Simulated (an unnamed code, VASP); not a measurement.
## CsI: VASP beside the unnamed code

```
CELL_PARAMETERS angstrom
0.00000 3.81880 3.81880
3.81880 0.00000 3.81880
3.81880 3.81880 0.00000
ATOMIC_POSITIONS crystal
Cs 0.00000 0.00000 0.00000
I 0.50000 0.50000 0.50000
```

Alike in both runs: functional PBEsol; k mesh 6 × 6 × 6; no spin polarisation.

The unnamed code relaxed the structure, and its values are those at the end. VASP's run is a single point on that final structure, the one shown.

|  | VASP | unnamed code |
| --- | --- | --- |
| version | VASP 6.6.1 | unnamed code |
| potentials or method | VASP PAW PBE potentials, release 64 (Cs_sv, I) | scalar-relativistic, plane waves, PAW |
| plane-wave cutoff (eV) | 520 | 420 |
| occupations | gaussian, width 0.01 eV | fixed |
| valence electrons in the cell | 16 | 26 |

```csv
,VASP,unnamed code,unnamed code less VASP
gap on the k mesh at the Fermi level (eV),3.90,3.91,+0.012
least direct gap on the mesh (eV),3.90,3.91,+0.012
pressure (GPa),0.0,0.0,-0.03
```

The two sets of potentials don't hold the same shells in valence.

Caveats: the PAW data sets were made with another functional, which shifts forces and pressure a little (VASP); spin-orbit coupling is left out, which moves the levels of the heavy elements. A k mesh can miss the band edges.

Time and hardware:

- unnamed code: 2.6 s of wall time on 2 threads (processor not recorded), started by `dft run input.yaml --threads 2 --pin off --max-ram 5120MiB --backend cpu --events-out ev --progress --plain --runs-dir out`.

Each run was timed once on a host shared with other jobs, which can slow it. The unnamed code's time covers its whole relaxation, of 2 steps. The unnamed code was a development build. These times show the scale of the cost.
